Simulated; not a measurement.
Space group Pm-3m (No. 221). a = 3.259 Å, b = 3.259 Å, c = 3.259 Å, α = 90.00°, β = 90.00°, γ = 90.00°
| atom | site | symmetry | x | y | z |
| --- | --- | --- | --- | --- | --- |
| Sc | 1b | m-3m | 0.5000 | 0.5000 | 0.5000 |
| Cu | 1a | m-3m | 0.0000 | 0.0000 | 0.0000 |

Equation of state of this ScCu structure (not necessarily the ground state), with shape and atoms relaxed at each volume where symmetry leaves them free. It has no gap at any of these volumes. The calculation used an electronic-structure code, DFT PBE, scalar-relativistic, plane waves, PAW.

Plane waves to 420 eV, a k mesh through Γ of 14×14×14 on the computed 2-atom cell and Gaussian smearing (0.10 eV); no spin polarisation.

| V (Å³/atom) | E − E(largest V) (meV/atom) | P (GPa) |
| --- | --- | --- |
| 15.226 | 45.52 | 14.84 |
| 15.745 | 5.07 | 10.21 |
| 16.264 | -21.48 | 6.26 |
| 16.783 | -36.16 | 2.88 |
| 17.302 | -40.69 | 0.00 |
| 17.821 | -36.56 | -2.47 |
| 18.340 | -25.03 | -4.57 |
| 19.032 | 0.00 | -6.91 |

Question: Fit a third-order Birch–Murnaghan equation to E(V).

Answer: V0 = 17.30 Å³/atom, B0 = 89 GPa, B0' = 4.2.

Wall-clock times with 2 atoms in the input, where recorded: PBE single point (7 runs), 4.2 to 6.3 s each; PBE cell relaxation, 23 s. They ran on one thread of Arm Neoverse V1. The times give a sense of scale, and aren't a controlled comparison. The hosts were shared, and the program was a development build.
